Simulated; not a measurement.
Crystal: TiNi.

```xyz
2
Lattice="2.9881 0.0000 0.0000 0.0000 2.9881 0.0000 0.0000 0.0000 2.9881" Properties=species:S:1:pos:R:3 pbc="T T T"
Ni    0.0000    0.0000    0.0000
Ti    1.4940    1.4940    1.4940
```

The cell comes from a database or a generator and needn't be the stable form of this composition.

Alike in all runs: program unnamed; functional PBEsol; potentials or basis built-in PAW; cutoff 420 eV (not typed: the program's choice for these potentials); k mesh 8 × 8 × 8; occupations fermi-dirac, width 0.05 eV.

Starts and where they ended:

```csv
start,free energy over the lowest (meV/atom),net moment (μB),site or absolute moments (μB),gap
"collinear spin, program default start; fixed moment 0",0.0,0.00,-,-
"collinear spin, ferromagnetic start of up to 1 μB; fixed moment 2",173.9,2.00,Ni +0.82; Ti +0.82,-
"collinear spin, ferromagnetic start of up to 0.75 μB; fixed moment 1.5",83.4,1.50,Ni +0.57; Ti +0.66,-
"collinear spin, ferromagnetic start of up to 2 μB; fixed moment 4",1358.6,4.00,Ni +1.39; Ti +1.63,-
"collinear spin, ferromagnetic start of up to 1.25 μB; fixed moment 2.5",349.9,2.50,Ni +0.94; Ti +1.04,-
"collinear spin, ferromagnetic start of up to 0.5 μB; fixed moment 1",34.4,1.00,Ni +0.36; Ti +0.47,-
"collinear spin, ferromagnetic start of up to 1.5 μB; fixed moment 3",611.8,3.00,Ni +1.08; Ti +1.24,-
"collinear spin, ferromagnetic start of up to 0.25 μB; fixed moment 0.5",10.8,0.50,Ni +0.18; Ti +0.23,-
```

All polarised runs hold their moment fixed, so the table maps the energy against it. A still lower state may exist.

Caveats: the total moment is fixed, so each spin has its own Fermi level.

Run times: 8 timed runs behind this (PBEsol single point; inputs of 2 atoms) took 0.79 to 1.6 s of wall time each (median 1.3 s), on 2 threads of Intel Xeon Platinum 8488C (Sapphire Rapids). Launch command: `dft run input.yaml --threads 2 --pin off --max-ram 5632MiB --backend cpu --events-out ev --progress --plain --runs-dir out`. The hosts were shared, and the program was a development build.
